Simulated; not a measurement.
Relaxing RuN

Method: DFT PBE, scalar-relativistic, plane waves, PAW. Cutoff 420 eV, Γ-centred k mesh, Gaussian smearing, no spin polarisation in the final step.

This is the end of a relaxation of cell and atoms.

```
CELL_PARAMETERS angstrom
0.00000 2.27363 2.27363
2.27363 0.00000 2.27363
2.27363 2.27363 0.00000
ATOMIC_POSITIONS crystal
Ru 0.00000 0.00000 0.00000
N 0.25000 0.25000 0.25000
```

The zero of energy is the elements' standard structures at the same level (N₂ as a molecule); no fitted shifts are applied.

**Question.** What space group does it have?

**Answer.** F-43m (No. 216). Conventional cell: a = 4.547 Å. Around Ru lie 4 N at 1.97 Å; N is coordinated by 4 Ru at 1.97 Å.

**Question.** How far does it lie from the elements in energy?

**Answer.** 0.27 eV/atom.

**Question.** Is it a metal?

**Answer.** Yes, bands cross the Fermi level on the 20×20×20 mesh.

The final run used a 20×20×20 mesh on its 2-atom cell and 0.10 eV smearing. For metals, differences of a few meV/atom aren't resolved.

Cost: 2 runs of about 0.81 core-minutes in all, on Arm Neoverse V1 (shared hosts).